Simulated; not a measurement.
The following input was run with an electronic-structure code.

```yaml
crystal:
  lattice:
    - [3.026143185, 0.0, 0.0]
    - [0.0, 3.026143185, 0.0]
    - [0.0, 0.0, 3.026143185]
  atoms:
    - { symbol: Ga, position: [0.0, 0.0, 0.0] }
    - { symbol: Ir, position: [0.5, 0.5, 0.5] }
basis:
  ecutwfc: 500
kpoints:
  mp_grid: { grid: [14, 14, 14] }
  band_path:
    path:
      - [[0.0, 0.0, 0.0], [0.0, 0.5, 0.0], [0.5, 0.5, 0.0], [0.0, 0.0, 0.0], [0.5, 0.5, 0.5], [0.0, 0.5, 0.0]]
      - [[0.5, 0.5, 0.5], [0.5, 0.5, 0.0]]
    npoints: 14
hamiltonian:
  xc: r2scan
scf:
  occupations: { method: gaussian, width: 0.1 }
  n_extra_bands: 6
output:
  forces: true
  stress: true
  eigenvalues: true
  populations: true
  dos: { projected: true, de: 0.02, nscf_kmesh: { grid: [21, 21, 21] } }
  bader: true
  write_density: true
  write_potential: true
  elf: true
  volumetric_format: npy
```

Run as
```bash
dft run input.yaml --threads 1 --pin off --max-ram 2560MiB --backend cpu --events-out ev --progress --plain --runs-dir out
```

The calculation used DFT r2SCAN, scalar-relativistic, plane waves, PAW.

From the run's log, abridged (iterations and final results):

```
SCF iter   1: F=—  HF=-15739.826203 eV  |F-HF|=—  |Δ(HF+E_count)|=         —  Δρ=1.31e-2  dr2=2.41e-2  dr2_τ=4.83e-2  ethr=1.77e-3  ⟨swp⟩=5.0  Hψ=10532  notcnv=0  defer=39
SCF iter   2: F=—  HF=-15739.854847 eV  |F-HF|=—  |Δ(HF+E_count)|=   2.86e-2  Δρ=6.00e-3  dr2=4.98e-3  dr2_τ=4.41e-4  ethr=8.03e-5  ⟨swp⟩=2.0  Hψ=5354  notcnv=0  defer=169
SCF iter   3: F=—  HF=-15739.855741 eV  |F-HF|=—  |Δ(HF+E_count)|=   8.94e-4  Δρ=3.69e-3  dr2=3.48e-3  dr2_τ=5.16e-4  ethr=1.66e-5  ⟨swp⟩=2.7  Hψ=3824  notcnv=0  defer=169
SCF iter   4: F=—  HF=-15739.855041 eV  |F-HF|=—  |Δ(HF+E_count)|=   7.00e-4  Δρ=1.67e-3  dr2=4.02e-4  dr2_τ=9.34e-5  ethr=1.16e-5  ⟨swp⟩=2.9  Hψ=3983  notcnv=0  defer=169
SCF iter   5: F=—  HF=-15739.855023 eV  |F-HF|=—  |Δ(HF+E_count)|=   1.76e-5  Δρ=3.73e-4  dr2=1.16e-5  dr2_τ=8.37e-7  ethr=1.34e-6  ⟨swp⟩=2.2  Hψ=2830  notcnv=0  defer=169
SCF iter   6: F=—  HF=-15739.855028 eV  |F-HF|=—  |Δ(HF+E_count)|=   5.02e-6  Δρ=8.34e-5  dr2=1.32e-6  dr2_τ=8.00e-8  ethr=3.86e-8  ⟨swp⟩=2.5  Hψ=3666  notcnv=0  defer=169
SCF iter   7: F=-15739.855028 eV  HF=-15739.855028 eV  |F-HF|=3.99e-9  |Δ(HF+E_count)|=   2.48e-8  Δρ=7.31e-6  dr2=1.02e-8  dr2_τ=4.95e-10  ethr=3.33e-10  ⟨swp⟩=10.9  Hψ=17079  notcnv=0
SCF 1 converged in 7 iterations: F = -15739.855028 eV  dr2 = 1.02e-8
SCF converged after 7 iterations
Free energy (F): -15739.855028 eV
Harris-Foulkes:  -15739.855028 eV  (|F-HF|=3.99e-9)
Internal energy: -15739.852749 eV  (E = F + TS)
E sigma→0 (E₀):  -15739.853888 eV
Entropy (-TS):   -0.002279 eV (-1.140 meV/atom)
Fermi energy:    20.497073 eV
--- Per-component energies (eV) ---
  E_band       = -99.384912
  E_kinetic    = 743.278062
  E_local      = -2644.737339  (includes V_loc(G=0)·N_el)
  E_nonlocal   = 503.669653
  E_hartree    = 1169.614128
  E_xc         = -318.837227
  E_vxc        = -395.101855  (∫ρ·V_xc dr)
  E_paw        = -11256.808343  (= ΣΔE_a)
  E_vpaw       = -669.958105  (= ΣTr[D̂ρ^β])
  E_aug_tail   = -0.000061  (compensation charges beyond the density's cutoff)
  E_vtau       = 24.240476  (kinetic-family band-sum trace: ∫τ·v_τ [+ j·A + Jᵃ·Aᵃ] dr)
  E_ewald      = -3935.061659
  E_core_change = -0.969963  (= ΣΔE_core)
  E_smearing   = -0.002279  (= −TS)
--- Forces (eV/Å), atoms counted from 1 ---
  atom   1  Ga     0.00000000     0.00000000     0.00000000
  atom   2  Ir     0.00000000     0.00000000     0.00000000
--- Stress (GPa, compression-positive) ---
        0.015373       0.000000       0.000000
        0.000000       0.015373       0.000000
        0.000000       0.000000       0.015373
  P = ⅓ Tr σ = 0.0154 GPa (0.154 kbar)
--- Band table (eV; the first three rows and the last of 120) ---
  k-point 0: bands = ["-74.1548", "-30.4162", "-30.4162", "-30.4162", "4.2318", "4.2318", "4.4868", "4.4868", "4.4868", "7.0650", "15.0915", "15.0915", "18.8242", "18.8242", "18.8242", "24.4577", "24.4577", "24.4577", "30.3881", "33.3162", "33.3162"]
  k-point 1: bands = ["-74.1545", "-30.4239", "-30.4156", "-30.4156", "4.2351", "4.2439", "4.4843", "4.4843", "4.4883", "7.1719", "15.1085", "15.1189", "18.6561", "18.6561", "18.8270", "23.8691", "24.7304", "24.7304", "30.8253", "32.9929", "33.6937"]
  k-point 2: bands = ["-74.1537", "-30.4455", "-30.4138", "-30.4138", "4.2443", "4.2774", "4.4774", "4.4774", "4.4926", "7.4893", "15.1569", "15.1610", "18.2429", "18.2429", "18.8351", "22.6564", "25.4585", "25.4585", "31.4171", "32.2279", "35.0184"]
  k-point 119: bands = ["-74.1382", "-30.5372", "-30.5372", "-30.5372", "4.3351", "4.3351", "4.3351", "4.6434", "4.6434", "13.4512", "13.4512", "13.4512", "18.9752", "20.3812", "20.3812", "23.9536", "23.9536", "23.9536", "27.1537", "27.9097", "27.9097"]
--- Löwdin populations: 2 sites ---
  site symbol q [e]
     0     Ga     13.2761
     1     Ir     16.6009
  spilling = 0.004101 (of n_electrons = 30.000000)
--- Bader charges: 2 sites ---
  site symbol charge [e]  shift [e]
     0     Ga      0.8749     0.0013
     1     Ir     -0.8749     0.0013
  estimated error of the sums over rays = 7.6e-4 e
```

Self-consistency was reached.

It took 31 s on 1 thread of Arm Neoverse V2, with other jobs on the host, peak memory 0.42 GiB.

Spin–orbit coupling is left out, which can shift energies with elements as heavy as these.